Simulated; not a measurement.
Problem. Write an input for a full relaxation of cell and atoms of GdCu2 with PBE (scalar-relativistic), a cutoff of 420 eV (density cutoff 4 times that), a Γ-centred 6×6×6 mesh and Gaussian smearing of 0.05 eV, with collinear spin, starting moments 0.00, 0.00, 0.00, 0.00, 7.00, 7.00 μB on the atoms in order. Stop at forces under 0.03 eV/Å and stress under 0.3 GPa, or after 60 steps. Forces, stress and eigenvalues are wanted, and also Löwdin populations. The structure:
```
CELL_PARAMETERS angstrom
-2.1517248350 3.4411569652 3.6366622102
2.1517248350 -3.4411569652 3.6366622102
2.1517248350 3.4411569652 -3.6366622102
ATOMIC_POSITIONS crystal
Cu 0.8890031200 0.3350090700 0.5539940500
Cu 0.1109968800 0.6649909300 0.4460059500
Cu 0.7189849800 0.6649909300 0.0539940500
Cu 0.2810150200 0.3350090700 0.9460059500
Gd 0.7066358000 0.9566358000 0.7500000000
Gd 0.2933642000 0.0433642000 0.2500000000
```

Solution. 
```yaml
crystal:
  lattice:
    - [-2.151724835, 3.4411569652, 3.6366622102]
    - [2.151724835, -3.4411569652, 3.6366622102]
    - [2.151724835, 3.4411569652, -3.6366622102]
  atoms:
    - { symbol: Cu, position: [0.88900312, 0.33500907, 0.55399405] }
    - { symbol: Cu, position: [0.11099688, 0.66499093, 0.44600595] }
    - { symbol: Cu, position: [0.71898498, 0.66499093, 0.05399405] }
    - { symbol: Cu, position: [0.28101502, 0.33500907, 0.94600595] }
    - { symbol: Gd, position: [0.7066358, 0.9566358, 0.75], spin: 7.0 }
    - { symbol: Gd, position: [0.2933642, 0.0433642, 0.25], spin: 7.0 }
basis:
  ecutwfc: 420
  ecutrho_ratio: 4
kpoints:
  mp_grid: { grid: [6, 6, 6] }
hamiltonian:
  xc: pbe
scf:
  occupations: { method: gaussian, width: 0.05 }
output:
  forces: true
  stress: true
  eigenvalues: true
  populations: true
magnetization:
  spin_polarized: true
relax:
  f_tol: 0.03
  max_steps: 60
  cell: { stress_tol: 0.3 }
```

Launched as:
```sh
dft run input.yaml --threads 4 --pin off --max-ram 7168MiB --backend cpu --events-out ev --progress --plain --runs-dir out
```

Run as written, it has 112 valence electrons, 2173 plane waves at Γ (in the final cell), 8 symmetry operations and 46 irreducible k-points; it took 49 SCF iterations in all. It ran for 83 s on 4 threads of Arm Neoverse V2, with other jobs on the host, peak memory 0.92 GiB.

The chain of runs began from a structure of the Materials Project database, expanded in volume; all values here are this work's own. Such entries can be computed or ordered models and not known phases.
